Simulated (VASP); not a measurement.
Crystal: LaTe.

```
La Te
1.0
     0.00000    3.21800    3.21800
     3.21800    0.00000    3.21800
     3.21800    3.21800    0.00000
La Te
1 1
Direct
  0.00000 0.00000 0.00000
  0.50000 0.50000 0.50000
```

| Item | Value |
| --- | --- |
| Program | VASP 6.6.1 |
| Task | relaxation of cell and atoms |
| Functional | RPBE |
| Potentials or basis | VASP PAW PBE potentials, release 64 (La, Te) |
| Cutoff | 600 eV |
| k mesh | 7 × 7 × 7 |
| Occupations | fermi-dirac, width 0.05 eV |
| Spin | no spin polarisation |

At the start: pressure 2.8 GPa; volume 33.32 Å³/atom.

Question: Where does the relaxation end?

Answer: Over 3 steps the energy falls by 14.0 meV/atom and the volume is 35.02 Å³/atom (+5.1 %); space group Fm-3m (No. 225, to 0.05 Å).

Step by step:
```csv
step,energy change (eV),largest force (eV/Å),pressure (GPa),volume (Å³)
1,0.0000,0.0000,2.77,66.65
2,-0.0167,0.0000,-1.51,72.37
3,-0.0280,0.0000,0.00,70.04
```

Final structure:
```cif
data_structure
_symmetry_space_group_name_H-M 'P 1'
_symmetry_Int_Tables_number 1
_cell_length_a 4.6269
_cell_length_b 4.6269
_cell_length_c 4.6269
_cell_angle_alpha 60.000
_cell_angle_beta 60.000
_cell_angle_gamma 60.000
_cell_volume 70.04
loop_
_atom_site_label
_atom_site_type_symbol
_atom_site_fract_x
_atom_site_fract_y
_atom_site_fract_z
_atom_site_occupancy
La1 La 0.00000 0.00000 0.00000 1
Te1 Te 0.50000 0.50000 0.50000 1
```

Caveat: the PAW data sets were made with another functional, which shifts forces and pressure a little.

Run time: the RPBE cell relaxation behind this (2 atoms in its input) took 46 s of wall time on one MPI rank of Intel Xeon Platinum 8488C (Sapphire Rapids). Launch command: `mpirun -np 1 vasp_std > vasp.out`. The host was shared with other jobs, which can slow a run.
